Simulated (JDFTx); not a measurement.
# Li2S (Fm-3m) in JDFTx: a series of runs, part 2 of 2

JDFTx 1.7.0 (patched build).

**3. Relaxation of cell and atoms, PBE+D3(BJ)**

The input, Li2S.in:

```
include Li2S.lattice
coords-type Lattice
include Li2S.ionpos

ion-species pseudo/S.upf
ion-species pseudo/Li.upf
elec-cutoff 37 296
elec-ex-corr gga-PBE
van-der-waals D3BJ
kpoint-folding 8 8 8
elec-smearing Fermi 0.0018374661
elec-n-bands 11
electronic-SCF nIterations 100 energyDiffThreshold 1e-09
electronic-minimize nIterations 30 energyDiffThreshold 1e-7
forces-output-coords Cartesian
lattice-minimize nIterations 40 energyDiffThreshold 1e-6

dump-name run.$VAR
dump End Ecomponents EigStats BandEigs Kpoints Forces Stress ElecDensity Dtot KEdensity
```

The input, Li2S.lattice:

```
lattice \
    0.0000000000     5.3753259615     5.3753259615 \
    5.3753259615     0.0000000000     5.3753259615 \
    5.3753259615     5.3753259615     0.0000000000
```

The input, Li2S.ionpos:

```
ion S      0.0000000000     0.0000000000     0.0000000000 1
ion Li     0.7500000000     0.7500000000     0.7500000000 1
ion Li     0.2500000000     0.2500000000     0.2500000000 1
```

Potentials or basis: PseudoDojo-SR-PBE-0.5-standard with smoothed tails.

On the command line:

```console
jdftx -c 1 -i Li2S.in -o Li2S.out
```

Output:

```text
*************** JDFTx 1.7.0 (patched build) ***************

Input parsed successfully to the following command list (including defaults):
[... the input with its defaults ...]

---------- Setting up symmetries ----------

Found 48 point-group symmetries of the bravais lattice
Found 48 space-group symmetries with basis
Applied RMS atom displacement 0 bohrs to make symmetries exact.

---------- Initializing the Grid ----------
R =
[            0      5.37533      5.37533  ]
[      5.37533            0      5.37533  ]
[      5.37533      5.37533            0  ]
unit cell volume = 310.631
G =
[  -0.584447   0.584447   0.584447  ]
[   0.584447  -0.584447   0.584447  ]
[   0.584447   0.584447  -0.584447  ]
Minimum fftbox size, Smin = [  60  60  60  ]
Chosen fftbox size, S = [  60  60  60  ]

---------- Initializing tighter grid for wavefunction operations ----------
R =
[            0      5.37533      5.37533  ]
[      5.37533            0      5.37533  ]
[      5.37533      5.37533            0  ]
unit cell volume = 310.631
G =
[... 167 lines left out ...]
       TS =        0.0000000000000001
-------------------------------------
        F =      -24.8455280765667794

LatticeMinimize: Iter:   0  F: -24.845528076566779  |grad|_K:  7.101e-03

#--- Lowdin population analysis ---
# oxidation-state S -1.151
# oxidation-state Li +0.648 +0.648

Computing DFT-D3 correction:
# coordination-number S 7.848
# coordination-number Li 9.679 9.679
# diagonal-C6 S 125.81
# diagonal-C6 Li 85.32 85.32
EvdW_6 =   -0.017677
EvdW_8 =   -0.011466
[... 483 lines left out ...]
   Eewald =      -15.4364858225931130
       EH =        4.6550806423418249
     Eloc =      -14.8357347415060961
      Enl =       -7.7652344910425057
     EvdW =       -0.0311586916838854
      Exc =       -6.6122957020725472
 Exc_core =        0.7449992417743582
       KE =       14.4344007738531879
-------------------------------------
     Etot =      -24.8464287909287727
       TS =        0.0000000000000001
-------------------------------------
        F =      -24.8464287909287727

LatticeMinimize: Iter:   5  F: -24.846428790928773  |grad|_K:  4.805e-07  alpha:  1.295e-01  linmin:  1.000e+00
LatticeMinimize: Converged (|Delta F|<1.000000e-06 for 2 iters).

#--- Lowdin population analysis ---
# oxidation-state S -1.157
# oxidation-state Li +0.652 +0.652

Dumping 'run.eigStats' ...
	eMin: -1.515749 at state 0 ( [ +0.000000 +0.000000 +0.000000 ] spin 0 )
	HOMO: +0.102040 at state 0 ( [ +0.000000 +0.000000 +0.000000 ] spin 0 )
	mu  : +0.170117
	LUMO: +0.224884 at state 20 ( [ +0.000000 +0.500000 +0.500000 ] spin 0 )
	eMax: +0.590937 at state 4 ( [ +0.000000 +0.000000 +0.500000 ] spin 0 )
	HOMO-LUMO gap: +0.122844
	Optical gap  : +0.169883 at state 0 ( [ +0.000000 +0.000000 +0.000000 ] spin 0 )
Done!
[note: mu as printed may lie anywhere between the filled and the empty levels]
```

Hardware: 1 thread of Arm Neoverse V2, shared host.

Results:

| Property | Result |
| --- | --- |
| Free energy | -676.1058 eV |
| Relaxed volume | 14.40 Å³/atom |
| Relaxed cell | a = 3.938 Å, b = 3.938 Å, c = 3.938 Å, α = 60.00°, β = 60.00°, γ = 60.00° |
| Space group after relaxing (to 0.05 Å) | Fm-3m (No. 225) |
| Energy gained by relaxing | 8.2 meV/atom |
| Ionic steps | 6 |
| Pressure after relaxing | 0.0 GPa |
| Band gap on the k mesh | 3.34 eV, indirect (least direct gap 4.62 eV) |
| Loewdin charges | S -1.16; Li +0.65 e |

The path:
```tsv
step	energy change (eV)	largest force (eV/Å)	pressure (GPa)	volume (Å³)
1	0.0000	0.0000	-2.63	46.03
2	-0.0087	0.0000	-2.15	45.45
3	-0.0245	0.0000	0.10	43.10
4	-0.0245	0.0000	0.00	43.19
5	-0.0245	0.0000	0.00	43.19
6	-0.0245	0.0000	0.00	43.19
```

Final structure:
```yaml
crystal:
  lattice:
    - [0.00000, 2.78479, 2.78479]
    - [2.78479, 0.00000, 2.78479]
    - [2.78479, 2.78479, 0.00000]
  atoms:
    - { symbol: S, position: [0.00000, 0.00000, 0.00000] }
    - { symbol: Li, position: [0.75000, 0.75000, 0.75000] }
    - { symbol: Li, position: [0.25000, 0.25000, 0.25000] }
```

Levels at points of the mesh, in eV from the valence-band top:
```
           k point  band 4  band 5  band 6  band 7  band 8  band 9
(0.00, 0.00, 0.00)    0.00    0.00    0.00    4.62    6.25    6.25
(0.00, 0.00, 0.50)   -3.10   -0.56   -0.56    6.42    6.60    6.60
(0.00, 0.50, 0.50)   -2.31   -1.56   -1.56    3.34    7.25   11.60
```

Caveat: the plane waves are those of the starting cell, so after so large a change of volume the result is rough.

**4. Relaxation of cell and atoms, PBEsol+D3(BJ)**

Li2S.in, as its differences from that of step 3:

```diff
@@ -7,3 +7,3 @@
 elec-cutoff 37 296
-elec-ex-corr gga-PBE
+elec-ex-corr gga-PBEsol
 van-der-waals D3BJ
@@ -18,2 +18,2 @@
 dump-name run.$VAR
-dump End Ecomponents EigStats BandEigs Kpoints Forces Stress ElecDensity Dtot KEdensity
+dump End Ecomponents EigStats BandEigs Kpoints Forces Stress
```

Li2S.lattice is that of step 3.

Li2S.ionpos is that of step 3.

Potentials or basis: PseudoDojo-SR-PBEsol-0.4.1-standard with smoothed tails.

On the command line:

```console
jdftx -c 1 -i Li2S.in -o Li2S.out
```

The run converged. Its results:

| Quantity | Value |
| --- | --- |
| Free energy | -673.2038 eV |
| Relaxed volume | 14.21 Å³/atom |
| Relaxed cell | a = 3.921 Å, b = 3.921 Å, c = 3.921 Å, α = 60.00°, β = 60.00°, γ = 60.00° |
| Space group after relaxing (to 0.05 Å) | Fm-3m (No. 225) |
| Energy gained by relaxing | 11.8 meV/atom |
| Ionic steps | 6 |
| Pressure after relaxing | 0.0 GPa |
| Band gap on the k mesh | 3.16 eV, indirect (least direct gap 4.52 eV) |
| Loewdin charges | S -1.14; Li +0.65 e |

Step by step:
| step | energy change (eV) | largest force (eV/Å) | pressure (GPa) | volume (Å³) |
| --- | --- | --- | --- | --- |
| 1 | 0.0000 | 0.0000 | -3.14 | 46.03 |
| 2 | -0.0124 | 0.0000 | -2.59 | 45.34 |
| 3 | -0.0352 | 0.0000 | 0.17 | 42.49 |
| 4 | -0.0353 | 0.0000 | 0.00 | 42.64 |
| 5 | -0.0353 | 0.0000 | 0.00 | 42.64 |
| 6 | -0.0353 | 0.0000 | 0.00 | 42.64 |

Final structure:
```yaml
crystal:
  lattice:
    - [0.00000, 2.77283, 2.77283]
    - [2.77283, 0.00000, 2.77283]
    - [2.77283, 2.77283, 0.00000]
  atoms:
    - { symbol: S, position: [0.00000, 0.00000, 0.00000] }
    - { symbol: Li, position: [0.75000, 0.75000, 0.75000] }
    - { symbol: Li, position: [0.25000, 0.25000, 0.25000] }
```

Levels at points of the mesh, in eV from the valence-band top:
```
           k point  band 4  band 5  band 6  band 7  band 8  band 9
(0.00, 0.00, 0.00)    0.00    0.00    0.00    4.52    6.16    6.16
(0.00, 0.00, 0.50)   -3.20   -0.58   -0.58    6.37    6.50    6.50
(0.00, 0.50, 0.50)   -2.36   -1.61   -1.61    3.16    7.21   11.58
```

Caveat: the plane waves are those of the starting cell, so after so large a change of volume the result is rough. A k mesh can miss the band edges.

**5. For comparison**

An earlier run on the cell as given: functional PBE; potentials or basis PseudoDojo-SR-PBE-0.5-standard; cutoff 1007 eV; density cutoff 8055 eV; k mesh 8 × 8 × 8; occupations fermi-dirac, width 0.05 eV; no spin polarisation.

- Pressure: 0.4 GPa
- Band gap on the k mesh: 3.39 eV, indirect (least direct gap 4.29 eV)
- Loewdin charges: S -1.15; Li +0.65 e

**6. Summary**

| task | level | potentials or basis | cell | local potential set to -Z/r beyond | further solve for the empty bands | gap on the mesh (eV) | pressure (GPa) | relaxed volume (Å³/atom) |
| --- | --- | --- | --- | --- | --- | --- | --- | --- |
| relaxation of cell and atoms | BLYP | PseudoDojo-SR-PBE-0.5-standard with smoothed tails | relaxed | 6 bohr | no | 3.64 | 0.0 | 15.99 |
| relaxation of cell and atoms | PBE+D3(BJ) | PseudoDojo-SR-PBE-0.5-standard with smoothed tails | relaxed | 6 bohr | no | 3.34 | 0.0 | 14.40 |
| relaxation of cell and atoms | PBEsol+D3(BJ) | PseudoDojo-SR-PBEsol-0.4.1-standard with smoothed tails | relaxed | 6 bohr | no | 3.16 | 0.0 | 14.21 |
| single point | PBE | PseudoDojo-SR-PBE-0.5-standard | as given | - | yes | 3.39 | 0.4 | - |

Alike in all rows: no spin polarisation; k mesh 8 × 8 × 8; cutoff (eV) 1007; smearing fermi-dirac 0.05 eV.

Caveats: the plane waves are those of the starting cell, so after so large a change of volume the result is rough (some runs); the potentials were made for another functional, which shifts forces and pressure (some runs).

Total energies depend on the potentials used, so only differences within one code and one set of settings carry meaning.
